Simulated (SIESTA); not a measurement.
## GaAs under changes of volume

One of the cells (19.367 Å³/atom); the others are scaled copies at fixed shape and fractional positions:

```
CELL_PARAMETERS angstrom
-2.47805 2.63170 1.48483
2.47805 -2.63170 1.48483
2.47805 2.63170 -1.48483
ATOMIC_POSITIONS crystal
As 0.95242 0.95242 0.00000
Ga 0.60206 0.10206 0.50000
```

Measurements of this composition are mostly on another form, of space group No. 216.

| Item | Value |
| --- | --- |
| Program | SIESTA 5.4.2 |
| Functional | PBEsol |
| Potentials or basis | PseudoDojo 0.4 standard (PBEsol files) |
| Basis | DZP (energy shift 0.003 Ry; two zetas on semicore shells) |
| Grid cutoff | 800 Ry |
| Energy shift | 0.003 Ry |
| k mesh | 10 × 10 × 10 |
| Occupations | fermi-dirac, width 0.05 eV |
| Spin | no spin polarisation |

```csv
volume (Å³/atom),energy over the lowest point (meV/atom),pressure (GPa),largest force (eV/Å)
18.205,2.67,1.9,0.021
18.592,0.00,0.3,0.021
18.979,1.04,-1.2,0.027
19.367,?,?,?
19.754,13.07,-3.7,0.028
20.141,23.33,-4.7,0.029
20.529,35.98,-5.7,0.029
```

Task: What does the run at 19.367 Å³/atom give?

Result: Energy over the lowest point 5.52 meV/atom; pressure -2.5 GPa; largest force 0.029 eV/Å.

Worked out: A Birch-Murnaghan fit of order 3 (a polynomial in V^(-2/3)) to the other rows has its minimum at 18.67 Å³/atom with B0 = V·E''(V) = 74 GPa and B' = 4.5 at fixed shape and positions, which overstates the stiffness. It gives 5.56 meV/atom at 19.367 Å³/atom, against the run's 5.52, and -dE/dV = -2.5 GPa, against -2.5.

Energies are extrapolated to zero smearing.

Caveats: the basis of atomic orbitals isn't converged, which shifts pressures, moduli and gaps.

Time and hardware: 7 timed runs behind this (PBEsol single point; inputs of 2 atoms) took 4.4 to 5.1 min of wall time each (median 4.9 min), on one thread of Intel Xeon Platinum 8175M (Skylake/Cascade Lake). Launch command of the longest: `siesta GaAs.fdf > GaAs.out 2>&1`. The hosts were shared with other jobs, which can slow a run.
